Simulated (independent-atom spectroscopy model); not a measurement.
## Zr₂Al₄C₅: X-ray fluorescence

Material: Zr₂Al₄C₅, density 4.461 g/cm³ (from a cell in the Crystallography Open Database). Calculated with the Sherman equation for a thick sample under monochromatic light: primary fluorescence only, ideal detector. Only a fixed set of main lines is modelled (Kα, Kβ; from Sc Lℓ, Lη, Lα, Lβ1-4,6,15, Lγ1-3; from Gd Mα and Mβ, which are rough), and Siegbahn partners within 80 eV are merged at their weighted mean. Lines under 1 keV or 0.3 % are left out.

Conditions: 59.54 keV photons, incidence 30°, take-off 60° from the surface.

| energy (keV) | assignment | relative intensity | depth (μm) |
| --- | --- | --- | --- |
| 15.691 | Zr Kα2 | 51.6 | 110 |
| 15.775 | Zr Kα1 | 100.0 | 110 |
| 17.662 | Zr Kβ1,3 | 31.5 | 140 |
| 17.969 | Zr Kβ2 | 4.7 | 150 |

The depth is the 1/e sampling depth of each line in this geometry.

No peak is listed for Al, C: its lines are not excited, lie outside the range or fall under the cut.
